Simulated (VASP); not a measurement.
InTe:

```
In Te
1.0
    -4.30882    4.30882    3.60054
     4.30882   -4.30882    3.60054
     4.30882    4.30882   -3.60054
In Te
4 4
Cartesian
  0.0000 0.0000 5.4008
  0.0000 0.0000 1.8003
  4.3088 0.0000 1.8003
  0.0000 4.3088 1.8003
  1.5441 5.8529 0.0000
  2.7647 1.5441 0.0000
  1.5441 2.7647 3.6005
  2.7647 -1.5441 3.6005
```

The cell is a database's computed one.

* Program: VASP 6.6.1
* Task: relaxation of cell and atoms
* Functional: PBEsol
* Potentials or basis: VASP PAW PBE potentials, release 64 (In_d, Te)
* Cutoff: 600 eV
* k mesh: 6 × 6 × 6
* Occupations: fermi-dirac, width 0.05 eV
* Spin: no spin polarisation

At the start: pressure -1.5 GPa; volume 33.42 Å³/atom.

**Question.** Where does the relaxation end?

**Answer.** Over 12 steps the energy falls by 19.4 meV/atom and the volume is 30.48 Å³/atom (-8.8 %); space group I4/mcm (No. 140, to 0.05 Å).

Step by step:
| step | energy change (eV) | largest force (eV/Å) | pressure (GPa) | volume (Å³) |
| --- | --- | --- | --- | --- |
| 1 | 0.0000 | 0.1295 | -1.54 | 267.39 |
| 2 | -0.0647 | 0.4329 | 0.11 | 255.12 |
| 3 | -0.0647 | 0.4388 | 0.14 | 254.89 |
| 4 | -0.0994 | 0.3405 | 0.13 | 252.19 |
| 5 | -0.1508 | 0.0758 | 0.21 | 244.18 |
| 6 | -0.1520 | 0.0326 | 0.25 | 242.78 |
| 7 | -0.1525 | 0.0473 | -0.33 | 245.74 |
| 8 | -0.1538 | 0.0109 | -0.07 | 244.38 |
| 9 | -0.1546 | 0.0043 | -0.03 | 244.10 |
| 10 | -0.1549 | 0.0148 | -0.01 | 243.92 |
| 11 | -0.1549 | 0.0154 | 0.00 | 243.91 |
| 12 | -0.1550 | 0.0096 | -0.02 | 243.85 |

Final structure:
```
CELL_PARAMETERS angstrom
-4.14811 4.14811 3.54293
4.14811 -4.14811 3.54293
4.14811 4.14811 -3.54293
ATOMIC_POSITIONS crystal
In 0.75000 0.75000 0.00000
In 0.25000 0.25000 0.00000
In 0.25000 0.75000 0.50000
In 0.75000 0.25000 0.50000
Te 0.68859 0.18859 0.87718
Te 0.18859 0.31141 0.50000
Te 0.81141 0.68859 0.50000
Te 0.31141 0.81141 0.12282
```

Caveat: the PAW data sets were made with another functional, which shifts forces and pressure a little.

Run time: the PBEsol cell relaxation behind this (8 atoms in its input) took 13 min on 4 MPI ranks of Intel Xeon 6975P-C (Granite Rapids). Launch command: `mpirun -np 4 vasp_std > vasp.out`. The host was shared with other jobs.
